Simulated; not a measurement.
A 7-atom cell of Ca₄Bi₂O (I4/mmm) from a materials database, relaxed with r2SCAN. It is tetragonal, I4/mmm (No. 139); conventional cell a = 4.735 Å, c = 16.517 Å, 26.45 Å³ an atom. Ca is surrounded by 1 O at 2.69 Å and 5 Bi at 3.24–3.37 Å; Ca is surrounded by 2 O at 2.37 Å and 4 Bi at 3.31 Å; Bi is surrounded by 9 Ca at 3.24–3.37 Å; O is surrounded by 6 Ca at 2.37–2.69 Å.

The questions ask for values computed with an electronic-structure code on this geometry. (Simulation; no magnetic order is allowed.)

(1) Is there a gap with PBE, and of what kind?

(2) Estimate the gap with PBE+SOC on 8×8×8.

(3) What does r2SCAN give for the gap (8×8×8 mesh)?

(4) What does HSE06 give for the gap (4×4×4 mesh)?

(5) What does PBE0 give for the gap (4×4×4 mesh)?

(6) What do these levels agree on?

Results:

(1) PBE gives an indirect gap of 0.81 eV, from Γ to M; the least direct gap is 1.09 eV at Γ–M (0.50 of the way from Γ).

(2) With PBE+SOC the valence top lies at Γ and the conduction bottom at M, 0.30 eV higher; the smallest vertical gap, at Γ–M (0.50 of the way from Γ), is 0.60 eV. The gap differs by -0.51 eV from PBE's.

(3) The r2SCAN gap is indirect, 1.19 eV (Γ to M), below the direct gap of 1.48 eV at Γ–M (0.50 of the way from Γ). The gap differs by +0.38 eV from PBE's.

(4) The HSE06 gap is indirect, 1.46 eV (Γ to M), below the direct gap of 1.77 eV at Γ–M (0.50 of the way from Γ). The gap differs by +0.65 eV from PBE's.

(5) With PBE0 the valence top lies at Γ and the conduction bottom at M, 2.08 eV higher; the smallest vertical gap, at Γ–M (0.50 of the way from Γ), is 2.40 eV. The gap differs by +1.27 eV from PBE's.

(6) r2SCAN covers 59 % of the step from PBE to HSE06, while HSE06 needs about 9 times r2SCAN's rough cost (on a coarser mesh). For gaps to 0.1 eV, spin-orbit coupling (up to 0.51 eV here) has to be included. All these functionals give a gap of the same kind, indirect.

Only the levels marked +SOC include spin-orbit coupling.

Time and hardware: 7 timed runs behind this (inputs of 7 atoms) took 14 s to 3.1 min of wall time each (median 86 s), on 4 threads of Arm Neoverse V1. Of these: PBE band structure, 14 s; r2SCAN single point, 20 s; PBE relaxation, 30 s; r2SCAN relaxation, 86 s; HSE06 single point, 3.1 min; PBE0 single point, 3.1 min. Launch command: `dft run input.yaml --threads 4 --pin off --max-ram 5529MiB --backend cpu --events-out ev --progress --plain --runs-dir out`. This isn't a like-for-like benchmark. The hosts were shared, and the program was a development build.
